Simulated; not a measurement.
## Sb2Au: course of a relaxation

The calculation used an electronic-structure code, DFT PBEsol, scalar-relativistic, plane waves, PAW. Settings: 420 eV cutoff, 8×8×6 k-mesh, Gaussian smearing of 0.10 eV, no spin polarisation.

What was changed: uniaxial strain along c, with a, b and atoms relaxed: -4.0 %.

Spin–orbit coupling is left out, which can shift energies with elements as heavy as these.

Command:

```bash
dft run input.yaml --threads 1 --pin off --max-ram 2560MiB --backend cpu --events-out ev --progress --plain --runs-dir out
```

Input:

```yaml
crystal:
  lattice:
    - [3.421507344, 3.421507344, 0.0]
    - [-3.421507344, 3.421507344, 0.0]
    - [0.0, 0.0, 6.5042515846]
  atoms:
    - { symbol: Sb, position: [0.0, 0.5, 0.75] }
    - { symbol: Sb, position: [0.5, 0.0, 0.75] }
    - { symbol: Sb, position: [0.5, 0.0, 0.25] }
    - { symbol: Sb, position: [0.0, 0.5, 0.25] }
    - { symbol: Au, position: [0.0, 0.0, 0.0] }
    - { symbol: Au, position: [0.5, 0.5, 0.5] }
basis:
  ecutwfc: 420
kpoints:
  mp_grid: { grid: [8, 8, 6] }
hamiltonian:
  xc: pbesol
scf:
  occupations: { method: gaussian, width: 0.1 }
output:
  forces: true
  stress: true
  eigenvalues: true
relax:
  adjacent_minimum: "off"
  f_tol: 0.008
  max_steps: 40
  cell: { stress_tol: 0.015, fix: [c, angles] }
```

F is the free energy. Steps run on the plane waves of an earlier cell, but the last one, and at times one on the way, on a freshly chosen basis, so a repeated geometry can differ a little in energy. The held parts of the cell keep their stress, so P needn't end at zero.

Steps:

```tsv
step	F − F(1) (eV)	largest force component (eV/Å)	V (Å³/atom)	P (GPa)
1	0.0000	0.000	25.381	1.78
2	0.0004	0.000	26.047	-0.44
3	-0.0069	0.000	25.723	0.60
4	-0.0069	0.000	25.717	0.62
5	-0.0074	0.000	25.717	0.61
```

Relaxed structure:

```
CELL_PARAMETERS angstrom
3.44410 3.44410 0.00000
-3.44410 3.44410 0.00000
0.00000 0.00000 6.50425
ATOMIC_POSITIONS crystal
Sb 0.00000 0.50000 0.75000
Sb 0.50000 0.00000 0.75000
Sb 0.50000 0.00000 0.25000
Sb 0.00000 0.50000 0.25000
Au 0.00000 0.00000 0.00000
Au 0.50000 0.50000 0.50000
```

The structure is tetragonal, space group I4/mmm (No. 139). Conventional cell: a = 4.871 Å, b = 4.871 Å, c = 6.504 Å, α = 90.00°, β = 90.00°, γ = 90.00°. Around Sb (site symmetry -4m2) lie 4 Au at 2.93 Å and 2 Sb at 3.25 Å. Au (site symmetry 4/mmm) is surrounded by 8 Sb at 2.93 Å.

The run converged. Time: 2.3 min on 1 thread of Arm Neoverse V2 (shared host), peak memory 0.65 GiB.